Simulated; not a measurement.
The system is BW.

```
CELL_PARAMETERS angstrom
1.58091 -4.24112 0.00000
1.58091 4.24112 0.00000
0.00000 0.00000 3.09513
ATOMIC_POSITIONS crystal
W 0.14461 0.85539 0.25000
W 0.85539 0.14461 0.75000
B 0.43898 0.56102 0.25000
B 0.56102 0.43898 0.75000
```

The cell comes from a database or a generator and needn't be the stable form of this composition.

Base run:

- Program: an electronic-structure code
- Functional: r2SCAN
- Potentials or basis: built-in PAW
- Cutoff: 500 eV (not typed: the program's choice for these potentials)
- k mesh: 9 × 9 × 9
- Occupations: fermi-dirac, width 0.05 eV
- Spin: no spin polarisation
- Hubbard terms: W d U = 3 eV

Its results: band gap on the k mesh none (metal or under the smearing width); pressure -0.4 GPa; largest force 0.060 eV/Å.

Question: The run is repeated on the same cell with these changes: hubbard terms from W d U = 3 eV to none; hubbard projectors from ortho-atomic (the default) to none. What comes out?

Answer: Band gap on the k mesh none (metal or under the smearing width); pressure -1.1 GPa; largest force 0.025 eV/Å.

Caveats: the PAW data sets come from PBE, with cores solved anew for the run's functional, which leaves a small shift of forces and pressure; the density of states is complete only up to the lowest level of the last band computed; U without spin polarisation on a metal has little footing (some runs); the U is typed as a test and isn't derived for this compound (some runs).

Cost: of two timed runs behind this (inputs of 4 atoms), the shorter took 25 s of wall time and the longer 29 s, on 2 threads of Arm Neoverse V1. Launch command: `dft run input.yaml --threads 2 --pin off --max-ram 5632MiB --backend cpu --events-out ev --progress --plain --runs-dir out`. The hosts were shared, so the times are rough. The program was a development build.
